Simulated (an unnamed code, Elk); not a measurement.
**AgCl: Kohn–Sham core eigenvalues**

```
Ag Cl
1.0
     0.00000    2.77315    2.77315
     2.77315    0.00000    2.77315
     2.77315    2.77315    0.00000
Ag Cl
1 1
Direct
  0.50000 0.50000 0.50000
  0.00000 0.00000 0.00000
```

Atoms are numbered in the order listed.

The cell is COD entry 9011666, as deposited and not checked against the literature; nothing was relaxed.

All numbers below come from DFT, PBE, all-electron APW+lo, Dirac cores, scalar-relativistic bands in Elk 11.2.3 with local patches.

The runs use a Γ-centred 9×9×9 k mesh, Fermi–Dirac smearing of 0.0136 eV, R·Kmax = 8 on the mean sphere radius, lmax = 10, no spin polarisation; local orbitals for empty d or f shells were added to the species files; the unnamed code's LAPW agrees with Elk's plain run of this crystal within 0.15 eV in the gap (where the two part, Elk's levels and gaps are left out).

Levels are Kohn–Sham eigenvalues in eV below the valence-band top. Cores are solved by the Dirac equation on point nuclei, without Breit or QED terms; the bands are scalar-relativistic. These are initial-state values: measured binding energies are usually larger (except deep s levels of the heaviest atoms), while splittings and shifts carry over better.

Ag1 (sphere radius 2.60 bohr, 45.78 e inside): 1s 25310.9, 2s 3721.3, 2p1/2 3457.7, 2p3/2 3282.4, 3s 677.94, 3p1/2 573.11, 3p3/2 542.16, 3d3/2 356.64, 3d5/2 350.41
Cl2 (sphere radius 2.20 bohr, 15.64 e inside): 1s 2744.3, 2s 245.99, 2p1/2 186.05, 2p3/2 184.36

Task: What are the spin–orbit splittings of the core shells of Cl2?

Result: 2p 1.7 eV.

Shifts from these values (positive: deeper below the valence-band top) under changes of the run:

```csv
change,Ag1 1s (eV),Ag1 3d5/2 (eV),Cl2 1s (eV),Cl2 2p3/2 (eV)
volume scaled by 0.96,+0.12,+0.13,+0.15,+0.16
volume scaled by 0.99,+0.03,+0.03,+0.04,+0.04
volume scaled by 1.02,-0.05,-0.06,-0.07,-0.08
volume scaled by 1.06,-0.15,-0.16,-0.21,-0.23
volume scaled by 0.94,+0.19,+0.20,+0.23,+0.25
volume scaled by 0.98,+0.06,+0.06,+0.08,+0.08
volume scaled by 1.01,-0.03,-0.03,-0.04,-0.04
volume scaled by 1.04,-0.10,-0.11,-0.14,-0.15
```

Wall times with 2 atoms in the input: unnamed code, 11 s. They ran on one thread of various Arm Neoverse and Intel Xeon processors. The times give a sense of scale. The hosts were shared with other jobs. The unnamed code was a development build.
